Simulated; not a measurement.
## Sb: other elements on the same sites

Theory: DFT PBEsol, scalar-relativistic, plane waves, PAW. Run with 420 eV cutoff, 14×14×14 k-mesh, Gaussian smearing of 0.10 eV, no spin polarisation.

Starting point, cell and atoms relaxed:

Space group Pm-3m (No. 221). a = 3.062 Å, b = 3.062 Å, c = 3.062 Å, α = 90.00°, β = 90.00°, γ = 90.00°
```json
{"atom": "Sb", "site": "1a", "symmetry": "m-3m", "x": "0.0000", "y": "0.0000", "z": "0.0000"}
```

Each substitution replaces an element on all its sites; cell and atoms are then relaxed within the symmetry of the start. The crystals needn't be the stable forms of their compositions. Lengths are those of the primitive cell. Mesh and smearing follow each crystal's size and gap, and all runs are without spin polarisation.

A cell with an odd number of electrons and no spin polarisation is a metal by construction and may be lower with spin. Spin-orbit coupling is left out, which matters for the bands and energies of heavy elements.

Problem. Give the relaxed structure after Sb→Bi.

Solution.
Space group Pm-3m (No. 221). a = 3.222 Å, b = 3.222 Å, c = 3.222 Å, α = 90.00°, β = 90.00°, γ = 90.00°
```json
{"atom": "Bi", "site": "1a", "symmetry": "m-3m", "x": "0.0000", "y": "0.0000", "z": "0.0000"}
```
Symmetry: Pm-3m, No. 221, cubic system. The conventional cell has a = 3.222 Å, b = 3.222 Å, c = 3.222 Å, α = 90.00°, β = 90.00°, γ = 90.00°. Bi (site symmetry m-3m) is surrounded by 6 Bi at 3.22 Å.

Problem. Give the relaxed structure after Sb→Cr.

Solution.
Space group Pm-3m (No. 221). a = 2.306 Å, b = 2.306 Å, c = 2.306 Å, α = 90.00°, β = 90.00°, γ = 90.00°
```json
{"atom": "Cr", "site": "1a", "symmetry": "m-3m", "x": "0.0000", "y": "0.0000", "z": "0.0000"}
```
It takes space group Pm-3m (No. 221, cubic). Conventional cell: a = 2.306 Å, b = 2.306 Å, c = 2.306 Å, α = 90.00°, β = 90.00°, γ = 90.00°. Cr (site symmetry m-3m) is surrounded by 6 Cr at 2.31 Å.

Timing: 7 of the runs behind this (PBEsol cell relaxation) took 3.8 to 12 s of wall time each (median 5.8 s), on one thread of Arm Neoverse V2 or Intel Xeon 6975P-C (Granite Rapids). Launch command of the longest: `dft run input.yaml --threads 1 --pin off --max-ram 2560MiB --backend cpu --events-out ev --progress --plain --runs-dir out`. The hosts were shared with other jobs. The program was a development build.
